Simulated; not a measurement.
The calculation used DFT PBE, scalar-relativistic, plane waves, PAW. All cells share a 420 eV cutoff and Γ-centred k meshes spaced at most about 0.3 Å⁻¹ (about 0.25 or finer for metals, 2π included). No spin polarisation.

Temperature and zero-point effects are left out.

Two forms of LiPt2 were relaxed alike.

A.

```
CELL_PARAMETERS angstrom
1.35686 0.78338 6.90563
-1.35686 0.78338 6.90563
0.00000 -1.56677 6.90563
ATOMIC_POSITIONS crystal
Li 0.00000 0.00000 0.00000
Pt 0.77072 0.77072 0.77072
Pt 0.22928 0.22928 0.22928
```

B.

```
CELL_PARAMETERS angstrom
2.71478 0.00000 0.00000
-1.35739 2.35106 0.00000
0.00000 0.00000 6.89458
ATOMIC_POSITIONS crystal
Li 0.00000 0.00000 0.00000
Pt 0.66667 0.33333 0.68749
Pt 0.33333 0.66667 0.31251
```

Question: Which would you expect to be lower, and how large is the difference?

Answer: They are level within the accuracy (under 1 meV/atom apart). A has space group R-3m (No. 166), 14.7 Å³/atom and no gap on its mesh; B has space group P-3m1 (No. 164), 14.7 Å³/atom and no gap. Counting all near atoms (those within 1.25 times the shortest distance at each site; a plus sign parts nearer from farther groups), A and B both have Li 12, Pt 9+3. Both come from invented guesses. The lowest form computed isn't among them: it has the cubic Laves (C15) type, space group Fd-3m (No. 227), 17.2 Å³/atom, is reached from a cell as deposited in COD and lies 60 meV/atom below the best shown.

For metals, differences of a few meV/atom aren't resolved. Spin–orbit coupling, which can matter for Pt, is left out. Cells relaxed within their symmetry can be saddle points. Some types were kept out of the candidates beforehand, so the set may lack a known form.
